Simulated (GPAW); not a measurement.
Set up this calculation in GPAW 26.7.0, as an ASE script.

```yaml
Task: band structure
Functional: PBEsol
Potentials_or_basis: PAW data sets generated in the run's folder for this functional
Cutoff: 600 eV
Basis: pw
k_mesh: 7 × 7 × 7
Occupations: fermi-dirac, width 0.05 eV
Spin: no spin polarisation
Maxiter: 150
Band_path: GXMGRX,MR
Band_points: 100
```

Crystal: TiRh3.

```
Rh Ti
1.0
     3.82200    0.00000    0.00000
     0.00000    3.82200    0.00000
     0.00000    0.00000    3.82200
Rh Ti
3 1
Direct
  0.50000 0.50000 0.00000
  0.50000 0.00000 0.50000
  0.00000 0.50000 0.50000
  0.00000 0.00000 0.00000
```

The input as run:

run.py

```python
from ase import Atoms
from ase.dft.bandgap import bandgap
from ase.io import write
from ase.units import GPa
from gpaw import GPAW, PW, setup_paths

setup_paths.insert(0, '.')

atoms = Atoms(['Rh', 'Rh', 'Rh', 'Ti'],
              cell=[[3.822, 0.0, 0.0],
                    [0.0, 3.822, 0.0],
                    [0.0, 0.0, 3.822]],
              scaled_positions=[[0.5, 0.5, 0.0],
                                [0.5, 0.0, 0.5],
                                [0.0, 0.5, 0.5],
                                [0.0, 0.0, 0.0]],
              pbc=True)

calc = GPAW(mode=PW(600),
            xc='PBEsol',
            kpts={'size': (7, 7, 7), 'gamma': True},
            occupations={'name': 'fermi-dirac', 'width': 0.05},
            nbands=50,
            convergence={'density': 1e-05, 'energy': 1e-05},
            maxiter=150,
            txt='gpaw.txt')
atoms.calc = calc
energy = atoms.get_potential_energy()
forces = atoms.get_forces()
stress = atoms.get_stress()
calc.write('gs.gpw')
write('result.traj', atoms)
print(f'Energy: {energy:.6f} eV')
print('Forces (eV/A):')
print(forces.round(4))
print('Stress (GPa):', (stress / GPa).round(3))
print('Fermi level:', round(calc.get_fermi_level(), 4), 'eV')
print(f'Gap: {bandgap(calc)[0]:.4f} eV, direct: {bandgap(calc, direct=True)[0]:.4f} eV')

path = atoms.cell.bandpath('GXMGRX,MR', npoints=100, eps=1e-4)
bs_calc = calc.fixed_density(kpts=path, symmetry='off', nbands=69,
                             convergence={'bands': 'CBM+6.0', 'eigenstates': 1e-6}, txt='bands.txt')
bs = bs_calc.band_structure()
bs.write('bs.json')
print(f'Gap on the path: {bandgap(bs_calc)[0]:.4f} eV')
```

Potentials or basis: PAW data sets generated in the run's folder for this functional, pw.

Launch:

```sh
$ gpaw-setup -f PBEsol Rh Ti
$ OMP_NUM_THREADS=1 python run.py
```

Results of the run:

```
Pressure                : -2.8 GPa
Band gap along the path : none (metal or under the smearing width)
```

Wall time 3.5 min on 1 thread of Arm Neoverse V1 (shared host), peak memory 0.48 GiB.
